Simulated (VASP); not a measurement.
# CuO (P1) in VASP: a run that goes wrong, beside a sound one

Two runs on CuO: the first has a flaw, the second is sound.

All numbers are computed with VASP 6.6.1; they aren't measurements. Logs are shortened: lines on timing, memory, paths and dates and some standing lists are left out, and cuts for length are marked.

### 1 The undisturbed crystal

The typed cell holds 2 atoms: a = 2.993 Å, b = 2.993 Å, c = 2.993 Å, α = 60.00°, β = 60.00°, γ = 60.00°.

The cell comes from a database or a generator and needn't be the stable form of this composition.

### 2 A run with an altered input

File INCAR:

```
SYSTEM = CuO
ALGO = Fast
EDIFF = 1E-7
EDIFFG = -0.01
ENCUT = 600
GGA = PS
IBRION = 2
ISIF = 3
ISMEAR = -1
LASPH = .TRUE.
LCHARG = .FALSE.
LREAL = .FALSE.
LWAVE = .FALSE.
NELECT = 13.0
NELM = 54
NSW = 30
PREC = Accurate
PSTRESS = 0
SIGMA = 0.05
```

File KPOINTS:

```
k-points
0
G
  11 11 11
  0 0 0
```

File POSCAR:

```
CuO
1.0
    0.0000000000      2.1165600000      2.1165600000
    2.1165600000      0.0000000000      2.1165600000
    2.1165600000      2.1165600000      0.0000000000
Cu O
1 1
Direct
    0.0294977200      0.0281008700      0.9080259900
    0.4705022800      0.4718991300      0.5919740100
```

Potentials or basis: VASP PAW PBE potentials, release 64 (Cu, O).

Command:

```
cat potpaw_PBE.64/Cu/POTCAR potpaw_PBE.64/O/POTCAR > POTCAR
mpirun -np 1 vasp_std > vasp.out
```

OUTCAR:

```text
SYSTEM = CuO
   EDIFF = 1E-7
   EDIFFG = -0.01
   ENCUT = 600
   GGA = PS
   IBRION = 2
   ISIF = 3
   ISMEAR = -1
   LASPH = .TRUE.
   LREAL = .FALSE.
[... 142 lines left out ...]
   LASPH  =      T    aspherical Exc in radial PAW
   ENCUT  =  600.0 eV  44.10 Ry    6.64 a.u.   5.98  5.98  5.98*2*pi/ulx,y,z
   NELM   =     54;   NELMIN=  2; NELMDL= -5     # of ELM steps
   EDIFF  = 0.1E-06   stopping-criterion for ELM
   LREAL  =      F    real-space projection
   EDIFFG = -.1E-01   stopping-criterion for IOM
   NSW    =     30    number of steps for IOM
   IBRION =      2    ionic relax: 0-MD 1-quasi-New 2-CG
   NFREE  =      1    steps in history (QN), initial steepest desc. (CG)
   ISIF   =      3    stress and relaxation
[... 361 lines left out ...]

 [... further k-points ...]

------------------------ aborting loop because EDIFF is reached ----------------------------------------

  FORCE on cell =-STRESS in cart. coord.  units (eV):
  Direction    XX          YY          ZZ          XY          YZ          ZX
  --------------------------------------------------------------------------------------
[... 13 lines left out ...]

 POSITION                                       TOTAL-FORCE (eV/Angst)
 -----------------------------------------------------------------------------------
      1.98137      1.98433      0.12191        -0.137627     -0.158806      0.234820
      2.25175      2.24879      1.99465         0.137627      0.158806     -0.234820
 -----------------------------------------------------------------------------------
    total drift:                                0.000095      0.000053      0.000152

  FREE ENERGIE OF THE ION-ELECTRON SYSTEM (eV)
  ---------------------------------------------------
  free  energy   TOTEN  =       -20.5439116436 eV

  energy  without entropy=      -20.5247558247  energy(sigma->0) =      -20.53433373
```

On the terminal:

```text
POSCAR found type information on POSCAR CuO
 POSCAR found :  2 types and       2 ions
[... 45 lines left out ...]

1
```

It took 84 s on 1 thread of Intel Xeon 6975P-C (Granite Rapids), shared host.

The run ended with an error. What is wrong with the input: wrong number of electrons (NELECT = 13).

### 3 Relaxation of cell and atoms, PBEsol (pressure_gpa = 0; atom 2 moved 0.45 Å)

File INCAR:

```
SYSTEM = CuO
ALGO = Fast ; EDIFF = 1E-7
EDIFFG = -0.01 ; ENCUT = 600
GGA = PS ; IBRION = 2
ISIF = 3 ; ISMEAR = -1
LASPH = .TRUE. ; LCHARG = .FALSE.
LREAL = .FALSE. ; LWAVE = .FALSE.
NELM = 80 ; NSW = 40
PREC = Accurate ; PSTRESS = 0
SIGMA = 0.05
```

KPOINTS is that of step 2.

POSCAR is that of step 2.

Potentials or basis: VASP PAW PBE potentials, release 64 (Cu, O).

Command:

```
cat potpaw_PBE.64/Cu/POTCAR potpaw_PBE.64/O/POTCAR > POTCAR
mpirun -np 1 vasp_std > vasp.out
```

Run time: 11 min. Hardware: 1 thread of Intel Xeon 6975P-C (Granite Rapids), shared host; peak memory 0.38 GiB.

Results (log left out):

| Property | Result |
| --- | --- |
| Free energy | -10.4781 eV |
| Relaxed volume | 9.12 Å³/atom |
| Relaxed cell | a = 2.949 Å, b = 2.952 Å, c = 2.958 Å, α = 59.97°, β = 60.06°, γ = 60.09° |
| Space group after relaxing (to 0.05 Å) | Fm-3m (No. 225) |
| Energy gained by relaxing | 200.0 meV/atom |
| Ionic steps | 17 |
| Pressure after relaxing | 0.1 GPa |
| Largest force after relaxing | 0.009 eV/Å |
| Band gap on the k mesh | none (metal or under the smearing width) |

Forces in eV/Å, atoms in the order of the input:
```
Cu  -0.006 -0.006  0.003
O    0.006  0.006 -0.003
```

Stress tensor (GPa, compression positive):
```
-0.04 -0.05  0.07
-0.05  0.08  0.07
 0.07  0.07  0.17
```

Step by step:
```
step  energy change (eV)  largest force (eV/Å)  pressure (GPa)  volume (Å³)
   1              0.0000                0.8605           10.14        18.96
   2             -0.0581                0.6038          -10.34        20.65
   3             -0.0668                0.6584           -5.48        20.15
   4             -0.1545                0.9072           -7.36        19.84
   5             -0.3408                0.2836           -7.61        18.98
   6             -0.3439                0.1466           -4.88        18.67
   7             -0.3479                0.0642           -6.27        18.80
   8             -0.3237                0.3917           15.03        17.13
   9             -0.3682                0.0904            1.05        18.09
  10             -0.3867                0.0544            0.75        18.16
  11             -0.3990                0.0494           -0.24        18.25
  12             -0.3999                0.0241           -0.24        18.24
  13             -0.3999                0.0292           -0.21        18.24
  14             -0.4000                0.0040            0.54        18.18
  15             -0.4000                0.0086            0.28        18.20
  16             -0.4000                0.0184           -0.21        18.25
  17             -0.4000                0.0090            0.07        18.23
```

Final structure:
```
Cu O
1.0
    -0.00026    2.08724    2.08392
     2.09150   -0.00023    2.08392
     2.09345    2.08979   -0.00350
Cu O
1 1
Direct
  0.99996 0.99993 0.00028
  0.50004 0.50007 0.49972
```

Levels at points of the mesh, in eV from the Fermi level:
| k point | band 5 | band 6 | band 7 | band 8 | band 9 | band 10 | band 11 | band 12 |
| --- | --- | --- | --- | --- | --- | --- | --- | --- |
| (0.00, 0.00, 0.00) | -2.50 | -2.48 | -2.48 | -2.31 | -2.31 | 1.57 | 18.09 | 18.78 |

Caveat: the PAW data sets were made with another functional, which shifts forces and pressure a little; an odd number of electrons without spin polarisation forces a metal; a magnetic or distorted state may lie lower; the run has no spin polarisation; semilocal functionals often make such compounds metallic where correlation or magnetic order opens a gap, which also shifts bond lengths.
